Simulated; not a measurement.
The system is Si.

```
CELL_PARAMETERS angstrom
-2.37137 2.37137 1.32927
2.37137 -2.37137 1.32927
2.37137 2.37137 -1.32927
ATOMIC_POSITIONS crystal
Si 0.50000 0.50000 0.00000
Si 0.25000 0.75000 0.50000
```

This isn't the form of Si at room conditions, which is diamond.

- Program: an electronic-structure code
- Task: single point
- Functional: PBEsol
- Potentials or basis: built-in PAW
- Cutoff: 420 eV (not typed: the program's choice for these potentials)
- k mesh: 11 × 11 × 11
- Occupations: fermi-dirac, width 0.05 eV
- Spin: no spin polarisation

On this cell: pressure 0.7 GPa; largest force under 0.003 eV/Å; band gap on the k mesh none (metal or under the smearing width).

The same run follows on a disturbed copy (atoms moved at random, drawn with an rms of 0.05 Å):

```
Si
1.0
    -2.37137    2.37137    1.32927
     2.37137   -2.37137    1.32927
     2.37137    2.37137   -1.32927
Si
2
Direct
  0.50062 0.50499 0.99094
  0.25566 0.75901 0.49494
```

**Question.** What does the disturbed cell give?

**Answer.** The energy (extrapolated to zero smearing) moves by +0.3 meV/atom; pressure 0.7 GPa; largest force 0.080 eV/Å; band gap on the k mesh none (metal or under the smearing width).

Forces in eV/Å, atoms in the order of the input:
```
Si   0.042  0.068  0.005
Si  -0.042 -0.068 -0.005
```

Stress tensor (GPa, compression positive):
```
 1.42 -0.02  0.03
-0.02  1.21 -0.04
 0.03 -0.04 -0.54
```

Caveats: the PAW data sets come from PBE, with cores solved anew for the run's functional, which leaves a small shift of forces and pressure.

Of two timed runs behind this (PBEsol single point; inputs of 2 atoms), the shorter needed 1.5 s of wall time and the longer 9.2 s, on one thread of Intel Xeon at 2.3 GHz. Launch command: `dft run input.yaml --threads 1 --pin off --max-ram 3584MiB --backend cpu --events-out ev --progress --plain --runs-dir out`. The hosts were shared with other jobs. The program was a development build.
